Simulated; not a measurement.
# La2Co2Se2O3: the cost of one run

Computed with an electronic-structure code (DFT PBE+U (U_eff = 3.3 eV on Co 3d), scalar-relativistic, plane waves, PAW, unless a step's input says otherwise).

### 1 The system as given

The structure is tetragonal, space group I4/mmm (No. 139). The conventional cell has a = 4.103 Å, b = 4.103 Å, c = 18.747 Å, α = 90.00°, β = 90.00°, γ = 90.00°. La (site symmetry 4mm) has 4 O at 2.39 Å as nearest neighbours. Around Co (site symmetry mmm) lie 2 O at 2.05 Å and 4 Se at 2.72 Å. Se (site symmetry 4mm) has 4 Co at 2.72 Å as nearest neighbours. O (site symmetry -4m2) is surrounded by 4 La at 2.39 Å. O (site symmetry 4/mmm) has 4 Co at 2.05 Å as nearest neighbours.

As a file:

```cif
data_structure
_symmetry_space_group_name_H-M 'P 1'
_symmetry_Int_Tables_number 1
_cell_length_a 9.8124
_cell_length_b 9.8124
_cell_length_c 9.8124
_cell_angle_alpha 155.862
_cell_angle_beta 155.862
_cell_angle_gamma 34.398
_cell_volume 157.82
loop_
_atom_site_label
_atom_site_type_symbol
_atom_site_fract_x
_atom_site_fract_y
_atom_site_fract_z
_atom_site_occupancy
La1 La 0.68484 0.68484 0.00000 1
La2 La 0.31516 0.31516 0.00000 1
Co1 Co 0.00000 0.50000 0.50000 1
Co2 Co 0.50000 0.00000 0.50000 1
Se1 Se 0.09553 0.09553 0.00000 1
Se2 Se 0.90447 0.90447 0.00000 1
O1 O 0.25000 0.75000 0.50000 1
O2 O 0.75000 0.25000 0.50000 1
O3 O 0.50000 0.50000 0.00000 1
```

An earlier run at PBE+U (U_eff = 3.3 eV on Co 3d) left this cell at 17.536 Å³/atom and 0.02 GPa (6×6×6 mesh).

### 2 Coarse mesh, to find the state of the open shells

Contents of input.yaml:

```yaml
crystal:
  lattice:
    - [-2.0516286306, 2.0516286306, 9.3735795754]
    - [2.0516286306, -2.0516286306, 9.3735795754]
    - [2.0516286306, 2.0516286306, -9.3735795754]
  atoms:
    - { symbol: La, position: [0.6848383282, 0.6848383282, 0.0] }
    - { symbol: La, position: [0.3151616718, 0.3151616718, 0.0] }
    - { symbol: Co, position: [0.0, 0.5, 0.5], spin: 3.0 }
    - { symbol: Co, position: [0.5, 0.0, 0.5], spin: -3.0 }
    - { symbol: Se, position: [0.0955323822, 0.0955323822, 0.0] }
    - { symbol: Se, position: [0.9044676178, 0.9044676178, 0.0] }
    - { symbol: O, position: [0.25, 0.75, 0.5] }
    - { symbol: O, position: [0.75, 0.25, 0.5] }
    - { symbol: O, position: [0.5, 0.5, 0.0] }
basis:
  ecutwfc: 420
  ecutrho_ratio: 4
kpoints:
  mp_grid: { grid: [5, 5, 5] }
hamiltonian:
  xc: pbe
  hubbard: { sites: [{ species: Co, l: d, u_eff: 3.3 }] }
scf:
  occupations: { method: gaussian, width: 0.05 }
output:
  forces: true
  stress: true
  eigenvalues: true
  populations: true
  hubbard: { sites: [{ species: La, l: f }, { species: Co, l: d }] }
magnetization:
  spin_polarized: true
```

Command:

```
$ dft run input.yaml --threads 4 --pin off --max-ram 10240MiB --backend cpu --events-out ev --progress --plain --runs-dir out
```

Q: Estimate wall time and peak memory on 4 threads of Intel Xeon Platinum 8259CL at 2.50GHz (Skylake/Cascade Lake), shared host.

About 92 s, with a peak of 2.6 GiB.
